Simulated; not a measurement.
## Cr2B: single point with PBEsol

Cr2B:

```
Cr B
1.0
    -2.59250    2.59250    2.15800
     2.59250   -2.59250    2.15800
     2.59250    2.59250   -2.15800
Cr B
4 2
Direct
  0.83909 0.65813 0.49911
  0.34607 0.84916 0.18411
  0.17530 0.35192 0.50662
  0.66828 0.15976 0.84586
  0.75580 0.76123 0.00457
  0.25943 0.26076 0.00441
```

The cell isn't the ideal one: atoms moved at random, drawn with an rms of 0.05 Å.

```json
{
 "Program": "unnamed code",
 "Task": "single point",
 "Functional": "PBEsol",
 "Potentials or basis": "built-in PAW",
 "Cutoff": "420 eV (not typed: the program's choice for these potentials)",
 "k mesh": "8 × 8 × 8",
 "Occupations": "fermi-dirac, width 0.05 eV",
 "Spin": "collinear spin, ferromagnetic start",
 "Starting moments": "[3.0, 3.0, 3.0, 3.0, 0.0, 0.0] μB"
}
```

| Item | Value |
| --- | --- |
| Pressure | -15.8 GPa |
| Largest force | 1.148 eV/Å |
| Band gap on the k mesh | none (metal or under the smearing width) |
| Net moment | 0.00 μB per cell |
| Absolute moment | 0.00 μB per cell |

Forces in eV/Å, atoms in the order of the input:
```
Cr   0.832 -0.078  0.278
Cr  -0.406 -0.170 -0.239
Cr  -0.441  0.345 -0.545
Cr   0.313 -0.626  0.910
B   -0.265  0.606 -0.242
B   -0.033 -0.077 -0.162
```

Stress tensor (GPa, compression positive):
```
-16.90  -0.38   0.06
 -0.38 -14.93  -0.10
  0.06  -0.10 -15.60
```

Levels at points of the mesh, in eV from the Fermi level:
Spin up:
```tsv
k point	band 28	band 29	band 30	band 31	band 32	band 33	band 34	band 35
(0.00, 0.00, 0.00)	-1.91	-0.64	-0.26	-0.17	0.15	0.31	0.78	1.17
(0.00, 0.00, -0.50)	-1.49	-0.68	-0.44	-0.32	0.29	0.39	0.51	1.33
(0.00, -0.50, 0.00)	-1.87	-1.14	-1.00	0.12	0.19	0.92	1.07	1.36
(0.00, -0.50, -0.50)	-1.73	-1.14	-1.09	0.09	0.21	0.99	1.07	1.28
(-0.50, 0.00, 0.00)	-1.81	-1.16	-1.05	0.11	0.19	0.94	1.13	1.33
(-0.50, 0.00, -0.50)	-1.83	-1.18	-1.12	0.11	0.25	1.07	1.20	1.28
(-0.50, -0.50, 0.00)	-1.60	-0.52	-0.40	-0.31	0.18	0.34	0.69	1.31
(-0.50, -0.50, -0.50)	-1.18	-1.12	-1.00	-0.39	-0.15	0.15	0.44	1.06
```
Spin down:
| k point | band 27 | band 28 | band 29 | band 30 | band 31 | band 32 | band 33 | band 34 | band 35 | band 36 |
| --- | --- | --- | --- | --- | --- | --- | --- | --- | --- | --- |
| (0.00, 0.00, 0.00) | -2.50 | -1.91 | -0.64 | -0.26 | -0.17 | 0.15 | 0.31 | 0.78 | 1.17 | 1.29 |
| (0.00, 0.00, -0.50) | -2.12 | -1.49 | -0.68 | -0.44 | -0.32 | 0.29 | 0.39 | 0.51 | 1.33 | 1.78 |
| (0.00, -0.50, 0.00) | -1.91 | -1.87 | -1.14 | -1.00 | 0.12 | 0.19 | 0.92 | 1.07 | 1.36 | 1.40 |
| (0.00, -0.50, -0.50) | -1.90 | -1.73 | -1.14 | -1.09 | 0.09 | 0.21 | 0.99 | 1.07 | 1.28 | 1.41 |
| (-0.50, 0.00, 0.00) | -1.83 | -1.81 | -1.16 | -1.05 | 0.11 | 0.19 | 0.94 | 1.13 | 1.33 | 1.39 |
| (-0.50, 0.00, -0.50) | -1.94 | -1.83 | -1.18 | -1.12 | 0.11 | 0.25 | 1.07 | 1.20 | 1.28 | 1.37 |
| (-0.50, -0.50, 0.00) | -2.16 | -1.60 | -0.52 | -0.40 | -0.31 | 0.18 | 0.34 | 0.69 | 1.31 | 1.66 |
| (-0.50, -0.50, -0.50) | -1.32 | -1.18 | -1.12 | -1.00 | -0.39 | -0.15 | 0.15 | 0.44 | 1.06 | 1.54 |

It took 2.1 min on 2 threads of Arm Neoverse V2, with other jobs on the host, peak memory 1.1 GiB.

Caveat: the starting moments collapsed, and a magnetic state may lie lower; the PAW data sets come from PBE, with cores solved anew for the run's functional, which leaves a small shift of forces and pressure; the starting moments weren't kept.
